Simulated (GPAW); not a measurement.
**Mg: relaxation of cell and atoms with PBE+D3**

The system is Mg.

```
Mg
1.0
     3.20930    0.00000    0.00000
    -1.60465    2.77934    0.00000
     0.00000    0.00000    5.21030
Mg
2
Direct
  0.66667 0.33333 0.75000
  0.33333 0.66667 0.25000
```

```
Program             : GPAW 26.7.0
Task                : relaxation of cell and atoms
Functional          : PBE
Dispersion          : D3
Potentials or basis : GPAW PAW data sets (gpaw-data 1.2.1)
Cutoff              : 800 eV
Basis               : pw
k mesh              : 7 × 7 × 4
Occupations         : fermi-dirac, width 0.05 eV
Spin                : no spin polarisation
Maxiter             : 150
Optimizer           : BFGS
Fmax                : 0.02 eV/Å
Max steps           : 40
```

The relaxed volume is 22.27 Å³/atom. The relaxed cell is a = 3.110 Å, b = 3.110 Å, c = 5.316 Å, α = 90.00°, β = 90.00°, γ = 120.00°. The space group after relaxing (to 0.05 Å) is P6_3/mmc (No. 194), the energy gained by relaxing is 11.5 meV/atom and the ionic steps are 8. The pressure after relaxing is 0.0 GPa and the band gap on the k mesh is none (metal or under the smearing width). The dispersion energy per atom is -0.207 eV.

The path:
```
step  energy change (eV)  largest force (eV/Å)  pressure (GPa)  volume (Å³)
   1              0.0000                0.0000           -1.49        46.47
   2             -0.0035                0.0000           -1.36        46.26
   3             -0.0200                0.0001            0.49        43.83
   4             -0.0203                0.0000            0.34        44.00
   5             -0.0209                0.0001            0.12        44.27
   6             -0.0223                0.0000           -0.11        44.60
   7             -0.0230                0.0000           -0.14        44.68
   8             -0.0230                0.0000           -0.05        44.54
```

Final structure:
```
Mg
1.0
     3.11047    0.00000    0.00000
    -1.55524    2.69375    0.00000
     0.00000    0.00000    5.31634
Mg
2
Direct
  0.66667 0.33333 0.75000
  0.33333 0.66667 0.25000
```

Levels at points of the mesh, in eV from the Fermi level:
```tsv
k point	band 6	band 7	band 8	band 9	band 10	band 11	band 12	band 13	band 14	band 15
(0.00, 0.00, 0.00)	-42.84	-42.84	-42.84	-7.08	-2.00	-1.73	11.47	11.66	11.66	11.96
(0.00, 0.00, 0.50)	-42.84	-42.84	-42.84	-5.75	-5.75	4.34	4.34	12.35	12.35	12.35
```

Wall time 100 s on 1 thread of Arm Neoverse V2 (shared host), peak memory 0.26 GiB.

Caveat: the real-space grid changes only in steps as the cell moves; pairwise dispersion overbinds metals, which lowers pressure and volume.
